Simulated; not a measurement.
# Te2Pt: from a guess to a relaxed structure

The task: take a trial cell of Te2Pt to zero force and stress.

The COD entry's cell or inner coordinates are ideal or old and differ from later refinements, so a difference from it is no clean test against experiment.

Program: an electronic-structure code. Level of theory: DFT PBE, scalar-relativistic, plane waves, PAW. These are calculated values, not measurements.

### 1 The system as given

The structure is trigonal, space group P-3m1 (No. 164). The conventional cell has a = 4.018 Å, b = 4.018 Å, c = 5.212 Å, α = 90.00°, β = 90.00°, γ = 120.00°. Te (site symmetry 3m) is surrounded by 3 Pt at 2.66 Å. Pt (site symmetry -3m) is surrounded by 6 Te at 2.66 Å.

As a file:

```cif
data_structure
_symmetry_space_group_name_H-M 'P-3m1'
_symmetry_Int_Tables_number 164
_cell_length_a 4.0180
_cell_length_b 4.0180
_cell_length_c 5.2120
_cell_angle_alpha 90.000
_cell_angle_beta 90.000
_cell_angle_gamma 120.000
_cell_volume 72.87
loop_
_atom_site_label
_atom_site_type_symbol
_atom_site_symmetry_multiplicity
_atom_site_Wyckoff_symbol
_atom_site_fract_x
_atom_site_fract_y
_atom_site_fract_z
_atom_site_occupancy
Te1 Te 2 d 0.33333 0.66667 0.25000 1
Pt1 Pt 1 a 0.00000 0.00000 0.00000 1
```

The start is a polymorph listed in a database, not an invented cell.

### 2 Probe: one point on a coarse mesh

input.yaml

```yaml
crystal:
  lattice:
    - [4.01800008, 0.0, 0.0]
    - [-2.00900004, 3.47969014, 0.0]
    - [0.0, 0.0, 5.21199989]
  atoms:
    - { symbol: Te, position: [0.33333333, 0.66666667, 0.25] }
    - { symbol: Te, position: [0.66666667, 0.33333333, 0.75] }
    - { symbol: Pt, position: [0.0, 0.0, 0.0] }
basis:
  ecutwfc: 420
kpoints:
  mp_grid: { grid: [6, 6, 4] }
hamiltonian:
  xc: pbe
scf:
  occupations: { method: gaussian, width: 0.1 }
  lower_state_search: "off"
output:
  forces: true
  stress: true
  eigenvalues: true
```

Run with:

```console
$ dft run input.yaml --threads 1 --pin off --max-ram 2560MiB --backend cpu --events-out ev --progress --plain --runs-dir out
```

Further runs follow: coarse relaxation; final relaxation.

**Question.** What will these runs give? Wanted: conventional cell; volume; energy over the elements; gap on the mesh.

As calculated:

| quantity | value |
| --- | --- |
| symmetry at the end (tolerance 0.05 Å) | space group P-3m1 (No. 164) |
| conventional cell | a = 4.089 Å, b = 4.089 Å, c = 5.380 Å, α = 90.00°, β = 90.00°, γ = 120.00° |
| volume | 25.97 Å³/atom |
| energy over the elements | -0.39 eV/atom |
| gap on the mesh | none (metal) |

**Reading.** The space group P-3m1 (No. 164) is kept, and the volume per atom grows by 6.9 % from the first guess. It lies below the elements, which doesn't yet make it stable: competing phases were not computed in this session. No finished test with a distortion of lower symmetry is shown, so the end may be a saddle point. Spin-orbit coupling is left out for Pt, Te. Measured lattice constant a of Te2Pt: 4.025 Å (quoted in “New three-dimensional dispersion in the type-II Dirac semimetals PtTe2 and PdTe2 revealed through Angle Resolved Photoemission Spectroscopy”, 2024, arxiv:2312.15371). This calculation gives 4.089 Å (+1.6 %). 2 values of this kind are on record in papers (4.025 to 4.0257 Å); this one was drawn at random among those near their median. That is the cell relaxed with PBE. Against the measured lattice constant c of Te2Pt, 5.224 Å (quoted in “New three-dimensional dispersion in the type-II Dirac semimetals PtTe2 and PdTe2 revealed through Angle Resolved Photoemission Spectroscopy”, 2024, arxiv:2312.15371), the calculated 5.380 Å is off by +3.0 %. 2 values of this kind are on record in papers (5.2235 to 5.224 Å); this one was drawn at random among those near their median. The calculation is for a static lattice.

**Sources of the measured values.**

“New three-dimensional dispersion in the type-II Dirac semimetals PtTe2 and PdTe2 revealed through Angle Resolved Photoemission Spectroscopy”, 2024, arxiv:2312.15371 quotes, for a bulk crystal of Te2Pt: lattice constant a 4.025 Å; lattice constant c 5.224 Å.

Wall-clock times with 3 atoms in the input, where recorded: PBE single point, 1.6 s; PBE cell relaxation (2 runs), 10 to 49 s each. They ran on one thread of Intel Xeon 6975P-C (Granite Rapids). The times give a sense of scale, and aren't a controlled comparison. The hosts were shared with other jobs. The program was a development build.
